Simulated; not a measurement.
LaNiSn: what a change of hamiltonian.xc does

All numbers are calculated (PBE, no spin polarisation, no spin-orbit coupling; PAW set soft_2, 420 eV, k-mesh 4×8×4), not measured. These are the settings of the reference run.

Cell:

```
CELL_PARAMETERS angstrom
7.84122 0.00000 0.00000
0.00000 4.75866 0.00000
0.00000 0.00000 7.32483
ATOMIC_POSITIONS crystal
La 0.46669 0.25000 0.81159
La 0.53331 0.75000 0.18841
La 0.03331 0.75000 0.31159
La 0.96669 0.25000 0.68841
Ni 0.32606 0.75000 0.57390
Ni 0.82606 0.75000 0.92610
Ni 0.17394 0.25000 0.07390
Ni 0.67394 0.25000 0.42610
Sn 0.67971 0.75000 0.60216
Sn 0.17971 0.75000 0.89784
Sn 0.82029 0.25000 0.10216
Sn 0.32029 0.25000 0.39784
```

The reference run of this cell is solved again as a single point with these keys changed:

| key | reference run | changed run |
| --- | --- | --- |
| hamiltonian.xc | pbe | pbesol |

Q: How far do the results move?

A: 

```
            quantity  reference run  changed run
      pressure (GPa)            0.0         -4.0
largest force (eV/Å)           0.00         0.09
gap on the mesh (eV)           0.00         0.00
```

The Hamiltonian isn't the same, so energies aren't compared. It took 8 iterations from the trained starting density.

Caveats: the reference run: a metal with Cr, Mn, Fe, Co or Ni was run without spin, and may be magnetic; a single point, atoms not relaxed again.

Cost: of two timed runs behind this (inputs of 12 atoms), the shorter took 11 s of wall time and the longer 82 s, on 8 threads of Arm Neoverse V2. For example: PBE cell relaxation, 82 s. Launch command: `dft run input.yaml --threads 8 --pin off --max-ram 14336MiB --backend cpu --events-out ev --progress --plain --runs-dir out`. The hosts were shared, so the times are rough. The program was a development build.
